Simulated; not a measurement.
# Sr2NCl

```xyz
4
Lattice="1.9443 1.1225 6.9659 -1.9443 1.1225 6.9659 0.0000 -2.2451 6.9659" Properties=species:S:1:pos:R:3 pbc="T T T"
Sr    0.0000    0.0000    4.8232
Sr    0.0000    0.0000   16.0745
N     0.0000    0.0000   10.4489
Cl    0.0000    0.0000    0.0000
```

Atoms are numbered in the order listed.

The cell is COD entry 1528370, as deposited and not checked against the literature; nothing was relaxed.

Levels of theory: DFT, PBE, all-electron LAPW, scalar-relativistic; DFT, PBE, PAW with the program's default frozen-core files, scalar-relativistic; DFT, PBE, all-electron PAW with datasets made for the crystal, scalar-relativistic.

For LAPW: a Γ-centred 8×8×8 k mesh, Fermi–Dirac smearing of 0.01 eV, basis error target 1 meV/atom, no spin polarisation. PAW takes a cutoff of 420 eV at this cell. The crystal-made all-electron datasets (AE datasets) take a cutoff of 260 eV at this cell. The runs share mesh, smearing and spin set-up. Values come from LAPW unless marked.

Spin–orbit coupling is left out, which moves gradients at and beside heavy atoms by some per cent and at worst by a factor of two.

- Band gap: 1.85 eV, direct at F (0.5, 0, 0.5)
- Pressure at this cell: 1.37 GPa
- Löwdin charges (with 0.68 e of the cell spilling out of the atomic basis, so their sizes and signs hang on that basis): Sr1 1.56, N3 -1.74, Cl4 -0.70 e
- Largest force: 0.00142 Ha/bohr on Sr1
- Volume per atom: 22.81 Å³

Q: Give the computed value. Field gradients Vzz (crystal-made datasets).

A: Sr1 2.98 (η = 0.00), N3 0.92 (η = 0.00), Cl4 1.60 (η = 0.00) in 10²¹ V/m².

Q: Predict this quantity. Bader charges (from the PAW run).

A: Sr1 +1.39, N3 -1.93, Cl4 -0.85 e.

Q: Predict this quantity. Stress xx, yy, zz (compression positive).

A: 1.13, 1.13, 1.86 GPa.

Timing: 3 timed runs behind this (inputs of 4 atoms) needed 44 to 76 s of wall time each, on one thread (processor not recorded). The program was a development build.
